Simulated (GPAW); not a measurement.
**HfPt in GPAW: convergence with density grid spacing (A)**

The system is HfPt.

```
Pt Hf
1.0
     3.23000    0.00000    0.00000
     0.00000    3.23000    0.00000
     0.00000    0.00000    3.23000
Pt Hf
1 1
Cartesian
  1.6150 1.6150 1.6150
  0.0000 0.0000 0.0000
```

```yaml
Program: GPAW 26.7.0
Task: convergence study
Functional: LDA
Potentials_or_basis: the program's PAW data sets (release 1.2.1) made for this functional
Cutoff: 600 eV
Basis: pw
Grid_spacing: 0.24 Å
k_mesh: 8 × 8 × 8
Occupations: fermi-dirac, width 0.05 eV
Spin: no spin polarisation
```

These are the settings of the first run; the series varies density grid spacing (A), with any setting tied to it.

Hardware: 1 thread of Arm Neoverse V1, with other jobs on the host.

```csv
density grid spacing (A),"energy less the tightest run, at zero smearing (meV/atom)",SCF cycles,CPU time (s),peak memory (GiB)
0.24,-0.18,11,13,0.15
0.2,0.00,11,21,0.16
0.17,0.00,11,18,0.16
0.15,0.00,11,31,0.18
0.13,0.00,11,29,0.18
0.11,0.00,11,54,0.22
0.09,0.00,11,81,0.28
```

Against the tightest run, the energy stays within 1 meV/atom from 0.24 on. The tightest run that finished is the yardstick and may itself not be fully converged.

Spin-orbit coupling is left out, which matters for the levels of Hf, Pt.
